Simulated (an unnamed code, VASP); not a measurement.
**One calculation of Fe, two programs**

```
CELL_PARAMETERS angstrom
2.45028 0.00000 0.00000
-1.22514 2.12200 0.00000
0.00000 0.00000 3.86738
ATOMIC_POSITIONS crystal
Fe 0.33333 0.66667 0.25000
Fe 0.66667 0.33333 0.75000
```

Change from the starting cell: volume scaled by 1.02, crystal datasets.

Alike in both runs: task electric field gradients; functional PBE; k mesh 17 × 17 × 10; occupations fermi-dirac, width 0.08 eV; no spin polarisation.

|  | VASP | unnamed code |
| --- | --- | --- |
| version | VASP 6.6.1 | unnamed code |
| potentials or method | VASP PAW PBE potentials, release 64 (Fe), cutoff 520 eV | all-electron PAW with datasets made for the crystal, scalar-relativistic |

VASP gave:

```
pressure (GPa)                                                 : 3.8
largest component of the traceless stress (GPa)                : 0.57
Vzz of the field gradient on the site that differs most (V/Å²) : -7.5
```

Q: Which values does the unnamed code return?

A: Pressure (GPa): 4.4; largest component of the traceless stress (GPa): 0.68; Vzz of the field gradient on the site that differs most (V/Å²): -4.2.

The unnamed code ran all-electron here, so the differences hold the error of VASP's frozen core and of both bases. The unnamed code warned: «printed_levels_off».

Caveats: the run has no spin polarisation. Spin polarisation is off, so any magnetic state and its effect on volume and gap are missing.

Run times:

- unnamed code: 34 s of wall time on 1 thread of an Arm Neoverse V1, started by `dft run input.yaml --threads 1 --pin off --max-ram 3072MiB --backend cpu --events-out ev --progress --plain --runs-dir out`.

Each run was timed once on a shared host, so it is rough. A time includes anything else that the run computed. The unnamed code was a development build.
